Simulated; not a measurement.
Crystal: BaZrO3.

```xyz
5
Lattice="4.1913 0.0000 0.0000 0.0000 4.1913 0.0000 0.0000 0.0000 4.1913" Properties=species:S:1:pos:R:3 pbc="T T T"
Ba    0.0000    0.0000    0.0000
Zr    2.0957    2.0957    2.0957
O     2.0957    2.0957    0.0000
O     2.0957    0.0000    2.0957
O     0.0000    2.0957    2.0957
```

Base run:

* Program: an electronic-structure code
* Functional: LDA
* Potentials or basis: all-electron LAPW, scalar-relativistic
* Cutoff: 319 eV (chosen from the basis error)
* Basis error allowed: 0.002 eV/atom
* k mesh: 6 × 6 × 6
* Occupations: fermi-dirac, width 0.05 eV
* Spin: no spin polarisation

Its results: band gap on the k mesh 3.13 eV, indirect (least direct gap 3.32 eV); pressure -5.1 GPa.

After a change of settings the same cell gave: band gap on the k mesh 3.24 eV, indirect (least direct gap 3.43 eV); pressure 4.0 GPa. Which change was it?
A. functional from LDA to PBEsol
B. functional from LDA to r2SCAN
C. functional from LDA to PBE

C.

PBE binds less tightly than LDA, so the same cell stands under more pressure.

Caveats: spin-orbit coupling is left out, which moves the levels of the heavy elements.

Wall-clock times with 5 atoms in the input: PBEsol band structure, 47 s; PBE band structure, 47 s; LDA band structure, 49 s; r2SCAN band structure, 55 s. They ran on 4 threads of AMD EPYC (Zen 3). Each time covers all that its run computed. The hosts were shared with other jobs. The program was a development build.
